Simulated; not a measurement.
# EuCo2P2: relaxation of cell and atoms with RPBE+D4

Crystal: EuCo2P2.

```
Eu Co P
1.0
    -1.89076    1.89076    5.43496
     1.89076   -1.89076    5.43496
     1.89076    1.89076   -5.43496
Eu Co P
1 2 2
Direct
  0.00000 0.00000 0.00000
  0.25000 0.75000 0.50000
  0.75000 0.25000 0.50000
  0.35210 0.35210 0.00000
  0.64790 0.64790 0.00000
```

The cell is a database's computed one.

| Item | Value |
| --- | --- |
| Program | unnamed code |
| Task | relaxation of cell and atoms |
| Functional | RPBE |
| Dispersion | D4 |
| Potentials or basis | built-in PAW |
| Cutoff | 420 eV (not typed: the program's choice for these potentials) |
| k mesh | 10 × 10 × 10 |
| Occupations | fermi-dirac, width 0.05 eV |
| Spin | collinear spin, ferromagnetic start |
| Starting moments | [7.0, 2.0, 2.0, 0.0, 0.0] μB |

* Relaxed volume: 13.98 Å³/atom
* Relaxed cell: a = 5.503 Å, b = 5.503 Å, c = 5.503 Å, α = 139.39°, β = 139.39°, γ = 58.77°
* Space group after relaxing (to 0.05 Å): I4/mmm (No. 139)
* Energy gained by relaxing: 34.1 meV/atom
* Ionic steps: 8
* Pressure after relaxing: 0.0 GPa
* Net moment: 7.93 μB per cell
* Absolute moment: 8.09 μB per cell
* Site moments: Eu +6.53; Co +0.61; P -0.00 μB

The path:
| step | energy change (eV) | largest force (eV/Å) | volume (Å³) |
| --- | --- | --- | --- |
| 1 | 0.0000 | 0.6364 | 77.72 |
| 2 | -0.1078 | 0.1551 | 72.37 |
| 3 | -0.1126 | 0.0950 | 72.31 |
| 4 | -0.1600 | 0.0329 | 71.04 |
| 5 | -0.1715 | 0.0338 | 70.26 |
| 6 | -0.1734 | 0.0468 | 69.93 |
| 7 | -0.1736 | 0.0002 | 69.91 |
| 8 | -0.1703 | 0.0001 | 69.91 |

Final structure:
```cif
data_structure
_symmetry_space_group_name_H-M 'P 1'
_symmetry_Int_Tables_number 1
_cell_length_a 5.5026
_cell_length_b 5.5026
_cell_length_c 5.5026
_cell_angle_alpha 139.395
_cell_angle_beta 139.395
_cell_angle_gamma 58.774
_cell_volume 69.91
loop_
_atom_site_label
_atom_site_type_symbol
_atom_site_fract_x
_atom_site_fract_y
_atom_site_fract_z
_atom_site_occupancy
Eu1 Eu 0.00000 0.00000 0.00000 1
Co1 Co 0.25000 0.75000 0.50000 1
Co2 Co 0.75000 0.25000 0.50000 1
P1 P 0.36946 0.36946 0.00000 1
P2 P 0.63054 0.63054 0.00000 1
```

It took 2.2 min on 2 threads of Intel(R) Xeon(R) 6975P-C (Granite Rapids) (shared host), peak memory 1 GiB.

Caveat: the plane-wave basis is chosen anew once the cell has moved, so the energies of steps on either side of that aren't comparable; without U or exact exchange the f levels are misplaced, which can close gaps and shift moments and volumes; the PAW data sets come from PBE, with cores solved anew for the run's functional, which leaves a small shift of forces and pressure. The state reached can hang on the start; a lower one may exist.
